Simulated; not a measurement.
The cell is COD entry 7062019, as deposited and not checked against the literature; nothing was relaxed. The listed cell was then made from it by scaling, straining or moving an atom.

An input for NaScSe2: DFT, PBEsol, PAW with the program's default frozen-core files, scalar-relativistic. The PAW files were made with PBE; their cores are remade for this functional.

Command: `dft run input.yaml --threads 1 --pin off --max-ram 4096MiB --backend cpu --events-out ev --progress --plain --runs-dir out` The run took 5.7 s on 1 thread of Intel(R) Xeon(R) Platinum 8488C (Sapphire Rapids), on a shared host, peak memory 0.53 GiB.

```yaml
crystal:
  lattice:
    - [1.933066314, 1.1160563567, 6.8093792396]
    - [-1.933066314, 1.1160563567, 6.8093792396]
    - [0.0, -2.2321127134, 6.8093792396]
  atoms:
    - { symbol: Na, position: [0.0, 0.0, 0.0] }
    - { symbol: Sc, position: [0.5, 0.5, 0.5] }
    - { symbol: Se, position: [0.23958, 0.23958, 0.23958] }
    - { symbol: Se, position: [0.76042, 0.76042, 0.76042] }
kpoints:
  mp_grid: { grid: [7, 7, 7] }
scf:
  occupations: { method: fermi_dirac, width: 0.02 }
hamiltonian:
  xc: pbesol
  pseudopotentials: { kind: paw }
output:
  forces: true
  stress: true
  eigenvalues: true
  efg: { contact_densities: true }
```

The results part of the log:

```
SCF 1 converged in 7 iterations: F = -14442.025259 eV  dr2 = 4.41e-9
  greatest PAW one-centre occupation: 1.000 electrons in one spin orbital (limit 2), on the Se atom at site 3 (counted from 0), in its partial waves of l = 2
SCF converged after 7 iterations
Free energy (F): -14442.025259 eV
Harris-Foulkes:  -14442.025259 eV  (|F-HF|=4.28e-9)
Internal energy: -14442.025259 eV  (E = F + TS)
E sigma→0 (E₀):  -14442.025259 eV
Fermi energy:    8.246679 eV
--- Per-component energies (eV) ---
  E_band       = -1113.137701
  E_kinetic    = 623.818940
  E_local      = -6964.039008  (includes V_loc(G=0)·N_el)
  E_nonlocal   = -989.745769
  E_hartree    = 3155.685134
  E_xc         = -352.079344
  E_vxc        = -379.254057  (∫ρ·V_xc dr)
  E_paw        = -4918.910120  (= ΣΔE_a)
  E_vpaw       = 284.712358  (= ΣTr[D̂ρ^β])
  E_aug_tail   = -0.001232  (compensation charges beyond the density's cutoff)
  E_ewald      = -4998.954480
  E_core_change = 2.200620  (= ΣΔE_core)
  E_smearing   = -0.000000  (= −TS)
  E_closure    = -0.000000  (closes the sum)
  Σ components = -14442.025259   (vs F -14442.025259, Δ=0.00e0)
--- Forces (eV/Å), atoms counted from 1 ---
  atom   1  Na    -0.00000000    -0.00000000    -0.00000000
  atom   2  Sc     0.00000000     0.00000000    -0.00000000
  atom   3  Se    -0.00000000     0.00000000     0.11534155
  atom   4  Se     0.00000000    -0.00000000    -0.11534155
  max |Σ_I F_I| component: 2.78e-17 eV/Å
--- Stress (GPa, compression-positive) ---
        1.047962       0.000000       0.000000
        0.000000       1.047962      -0.000000
        0.000000      -0.000000       1.233645
  P = ⅓ Tr σ = 1.1099 GPa (11.099 kbar)
--- PAW observables at the nuclei: V_zz in 10²¹ V/m², potentials from the cell's mean, atoms counted from 1 ---
  atom   1  Na V_zz =    -0.222151   η = 0.0000   by run symmetry: allowed
            electrostatic potential = -979.424802 V   contact ρ = 5876.316322 e/Å³
  atom   2  Sc V_zz =    -0.146564   η = 0.0000   by run symmetry: allowed
            electrostatic potential = -2366.638565 V   contact ρ = 48426.601434 e/Å³
  atom   3  Se V_zz =    -0.019737   η = 0.0000   by run symmetry: allowed
            electrostatic potential = -4709.856565 V   contact ρ = 262387.736153 e/Å³
  atom   4  Se V_zz =    -0.019737   η = 0.0000   by run symmetry: allowed
            electrostatic potential = -4709.856565 V   contact ρ = 262387.736153 e/Å³
--- Band table (eV; the first three rows and the last of 44) ---
  k-point 0: bands = ["-43.2822", "-41.5523", "-38.8569", "-38.8569", "-38.8568", "-38.8568", "-38.8505", "-38.8504", "-38.8499", "-38.8499", "-38.8495", "-38.8495", "-20.2835", "-20.2357", "-20.2357", "-15.3728", "-15.3670", "-15.3670", "-5.1738", "-4.2160", "3.3617", "5.7995", "5.7995", "7.1851", "7.6638", "7.6638", "9.5646", "9.5646", "9.7873", "11.1780", "11.7647"]
  k-point 1: bands = ["-43.2820", "-41.5515", "-38.8570", "-38.8569", "-38.8568", "-38.8566", "-38.8505", "-38.8504", "-38.8498", "-38.8498", "-38.8495", "-38.8495", "-20.2801", "-20.2506", "-20.2389", "-15.3718", "-15.3715", "-15.3680", "-5.0207", "-4.1891", "3.6014", "5.2994", "5.8285", "6.4933", "7.2683", "7.2683", "9.5404", "9.9444", "9.9838", "11.1001", "11.6356"]
  k-point 2: bands = ["-43.2817", "-41.5498", "-38.8570", "-38.8569", "-38.8567", "-38.8560", "-38.8504", "-38.8503", "-38.8498", "-38.8496", "-38.8496", "-38.8493", "-20.2843", "-20.2718", "-20.2461", "-15.3821", "-15.3703", "-15.3690", "-4.6425", "-4.1274", "4.1523", "4.6284", "4.9450", "5.8627", "6.7148", "6.7407", "9.3043", "10.3519", "10.4401", "11.1421", "11.6151"]
  k-point 43: bands = ["-43.2820", "-41.5515", "-38.8570", "-38.8569", "-38.8568", "-38.8566", "-38.8505", "-38.8504", "-38.8498", "-38.8498", "-38.8496", "-38.8495", "-20.2801", "-20.2506", "-20.2389", "-15.3720", "-15.3715", "-15.3680", "-4.9028", "-4.3463", "4.3978", "4.8380", "5.8745", "6.3627", "6.5314", "7.1777", "9.4882", "9.9303", "10.3639", "10.9906", "11.7635"]
```
